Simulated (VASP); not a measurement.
Here is a VASP 6.6.1 calculation.

Contents of INCAR:

```
SYSTEM = SiRu
PREC     = Accurate       ! precision mode
ENCUT    = 520            ! plane-wave cutoff, eV
EDIFF    = 1E-8           ! SCF threshold, eV
ISMEAR   = -1             ! smearing method
SIGMA    = 0.15           ! smearing width, eV
LREAL    = .FALSE.        ! projectors in reciprocal space
LASPH    = .TRUE.         ! aspherical terms in the spheres
NELM     = 100            ! most SCF steps
ALGO     = Normal         ! electronic algorithm
ISIF     = 2              ! what is computed and relaxed
LWAVE    = .FALSE.        ! write WAVECAR
LCHARG   = .TRUE.         ! write CHGCAR
GGA      = PE             ! functional
IBRION   = 8              ! ionic algorithm
NSW      = 1              ! ionic steps
```

Contents of KPOINTS:

```
regular mesh
0
G
  14 14 14
  0 0 0
```

POSCAR

```
SiRu
1.0
    2.9368619578      0.0000000000      0.0000000000
    0.0000000000      2.9368619578      0.0000000000
    0.0000000000      0.0000000000      2.9368619578
Si Ru
1 1
Direct
    0.5000000000      0.5000000000      0.5000000000
    0.0000000000      0.0000000000      0.0000000000
```

Potentials or basis: VASP PAW PBE potentials, release 64 (Si, Ru_pv).

The run is started by

```sh
$ cat potpaw_PBE.64/Si/POTCAR potpaw_PBE.64/Ru_pv/POTCAR > POTCAR
$ mpirun -np 1 vasp_std > vasp.out
```

What does it give for the highest phonon frequency at Γ, LO-TO splitting left out?

226 cm⁻¹.

Phonon frequencies in cm⁻¹ (negative: imaginary):
```csv
q point,frequencies
"(0.000, 0.000, 0.000)",0 0 0 226 226 226
```

The PBE phonon run behind this took 3 min of wall time on one MPI rank of Intel Xeon Platinum 8259CL (Skylake/Cascade Lake). The host was shared, so the time is rough.
